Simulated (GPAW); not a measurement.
Runs of GPAW 26.7.0 on CdS (Greenockite). The structure is hexagonal, space group P6_3mc (No. 186). The conventional cell has a = 4.150 Å, b = 4.150 Å, c = 6.737 Å, α = 90.00°, β = 90.00°, γ = 120.00°. Cd (site symmetry 3m) is surrounded by 4 S at 2.53 to 2.54 Å. S (site symmetry 3m) has 4 Cd at 2.53 to 2.54 Å as nearest neighbours. 

```tsv
task	level	potentials or basis	cell	k mesh	optimizer	fmax	max steps	target pressure	ranks	gap on the mesh (eV)	pressure (GPa)	V0 of scaled cells (Å³/atom)	B0 (GPa)	largest force (eV/Å)
relaxation of cell and atoms	RPBE	the program's PAW data sets (release 1.2.1) made for this functional, pw	relaxed to 1 GPa	5 × 5 × 3	FIRE	0.01 eV/Å	60	1 GPa	-	1.24	1.0	-	-	0.01
equation of state	C09-vdW	GPAW PAW data sets (gpaw-data 1.2.1), pw	as given	5 × 5 × 3	-	-	-	-	-	-	-	25.02	61	-
equation of state	LDA	PAW data sets generated in the run's folder for this functional, pw	as given	5 × 5 × 3	-	-	-	-	-	-	-	23.79	68	-
relaxation of cell and atoms	AM05	PAW data sets generated in the run's folder for this functional, pw	relaxed	5 × 5 × 3	FIRE	0.02 eV/Å	100	-	-	1.19	0.1	-	-	0.02
single point	TB-mBJ	GPAW PAW data sets for LDA (gpaw-data 1.2.1), pw	as given	6 × 6 × 4	-	-	-	-	-	(b)	-	-	-	-
equation of state	PBEsol	PAW data sets generated in the run's folder for this functional, pw	as given	7 × 7 × 4	-	-	-	-	4	-	-	(a)	62	-
```

Alike in all rows: no spin polarisation; cutoff (eV) 600; smearing fermi-dirac 0.05 eV.

Q: Estimate the missing entries.

A: (a) 24.64; (b) 2.68.

Caveats: the cell was scaled at fixed shape and fractional positions, which overstates the stiffness of a crystal with free parameters, most of all of layers and chains (some runs); the real-space grid changes only in steps as the cell moves (some runs); the PAW data sets were made with another functional, which shifts forces and pressure a little (some runs); a model potential gives levels but no total energy (some runs).

A k mesh can miss the band edges, and the runs leave out spin-orbit coupling on Cd.

Runs at the PBE level aren't shown here.

Wall-clock times with 4 atoms in the input: PBEsol equation of state, 84 s on 4 MPI ranks; LDA equation of state, 98 s on one thread; C09-vdW equation of state, 98 s on one thread; TB-mBJ single point, 2.8 min on one thread; AM05 cell relaxation, 3 min on one thread; RPBE cell relaxation, 4.3 min on one thread. They ran on various Arm Neoverse and Intel Xeon processors. This isn't a like-for-like benchmark. The hosts were shared, so the times are rough.
